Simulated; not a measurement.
The system is Rh.

```
Rh
1.0
     0.00000    1.89785    1.89785
     1.89785    0.00000    1.89785
     1.89785    1.89785    0.00000
Rh
1
Direct
  0.00000 0.00000 0.00000
```

Base run:

* Program: an electronic-structure code
* Functional: r2SCAN
* Potentials or basis: all-electron LAPW, scalar-relativistic
* Cutoff: 278 eV
* Density cutoff: 1112 eV
* Basis error allowed: 0.001 eV/atom
* k mesh: 12 × 12 × 12
* Occupations: fermi-dirac, width 0.05 eV
* Spin: no spin polarisation

Its results: pressure 0.9 GPa.

Question: The run is repeated on the same cell with these changes: functional from r2SCAN to PBE. What comes out?

Answer: Pressure 7.2 GPa.

Not every run made on this cell is shown here.

Timing: of two timed runs behind this, the shorter took 8.4 s of wall time and the longer 11 s, on one thread of Arm Neoverse V1. The hosts were shared, so the times are rough. The program was a development build.
